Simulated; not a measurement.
# Ca3SiO5: 43Ca NMR of the central transition

Cell: a computed structure from the Materials Project (it need not be an observed phase), atoms as given.

Space group R3m:H (No. 160); a = 7.1594, c = 25.9759 Å, γ = 120.00°.

| site | Wyckoff | site symmetry | x | y | z |
| --- | --- | --- | --- | --- | --- |
| Ca1 | 9b | .m | 0.8390 | 0.1610 | 0.6646 |
| Ca2 | 9b | .m | 0.3178 | 0.1589 | 0.4424 |
| Ca3 | 9b | .m | 0.1511 | 0.3022 | 0.5618 |
| Si10 | 3a | 3m | 0.0000 | 0.0000 | 0.2208 |
| Si11 | 3a | 3m | 0.0000 | 0.0000 | 0.7862 |
| Si12 | 3a | 3m | 0.0000 | 0.0000 | 0.0014 |
| O13 | 3a | 3m | 0.0000 | 0.0000 | 0.8508 |
| O14 | 9b | .m | 0.2079 | 0.7921 | 0.6469 |
| O15 | 3a | 3m | 0.0000 | 0.0000 | 0.3712 |
| O16 | 9b | .m | 0.2087 | 0.4174 | 0.4304 |
| O17 | 3a | 3m | 0.0000 | 0.0000 | 0.4997 |
| O18 | 3a | 3m | 0.0000 | 0.0000 | 0.6185 |
| O20 | 9b | .m | 0.4157 | 0.2078 | 0.5744 |
| O21 | 3a | 3m | 0.0000 | 0.0000 | 0.0641 |
| O26 | 3a | 3m | 0.0000 | 0.0000 | 0.1579 |

One atom of each set is listed; the run and its k-mesh use a cell of 27 atoms with edges of 9.59, 9.59, 9.59 Å.

Method: Kohn–Sham DFT, PBE, plane waves and PAW, scalar-relativistic, 420 eV cutoff, Γ-centred 4×4×4 k-points, Fermi–Dirac smearing 0.02 eV.

43Ca has I = 7/2 and Q = -40.80 mb (Pyykkö 2018); at 28.2 T its Larmor frequency is ν₀ = 80.9 MHz. Only the quadrupole interaction is simulated: positions count from each site's isotropic chemical shift, and J coupling is left out, as are shift anisotropy and dipolar coupling, which fast spinning averages.

(1) Give C_Q, η, the quadrupolar product P_Q = |C_Q|(1 + η²/3)^½, the second-order isotropic shift and the breadth of the pattern (fast magic-angle spinning) for each Ca site.

Results:

(1) 

```json
{"site": "Ca1", "first shell": "6 O at 2.33–2.61 Å", "C_Q (MHz)": "4.79", "η": "0.53", "P_Q (MHz)": "5.01", "δ_QIS (ppm)": "-9.77", "breadth (kHz)": "1.83"}
{"site": "Ca2", "first shell": "6 O at 2.36–2.70 Å", "C_Q (MHz)": "-4.01", "η": "0.35", "P_Q (MHz)": "4.09", "δ_QIS (ppm)": "-6.51", "breadth (kHz)": "1.21"}
{"site": "Ca3", "first shell": "6 O at 2.32–2.54 Å", "C_Q (MHz)": "0.594", "η": "0.19", "P_Q (MHz)": "0.597", "δ_QIS (ppm)": "-0.139", "breadth (kHz)": "0.0253"}
```

δ_QIS = −(ν_Q²/30ν₀²)[I(I+1) − 3/4](1 + η²/3) × 10⁶ ppm with ν_Q = 3|C_Q|/[2I(2I−1)]; it falls as 1/B₀² in ppm, and the breadth as 1/B₀ in kHz.

The largest force is 0.5 eV/Å, so the atoms aren't at the calculated equilibrium and relaxing them would move these values.

Cost: the run behind this (27 atoms in its input) took 63 s on one thread of Intel Xeon Platinum 8488C (Sapphire Rapids). Command: `dft run input.yaml --threads 1 --pin off --max-ram 2560MiB --backend cpu --events-out ev --progress --plain --runs-dir out`. The host was shared, and the program was a development build.
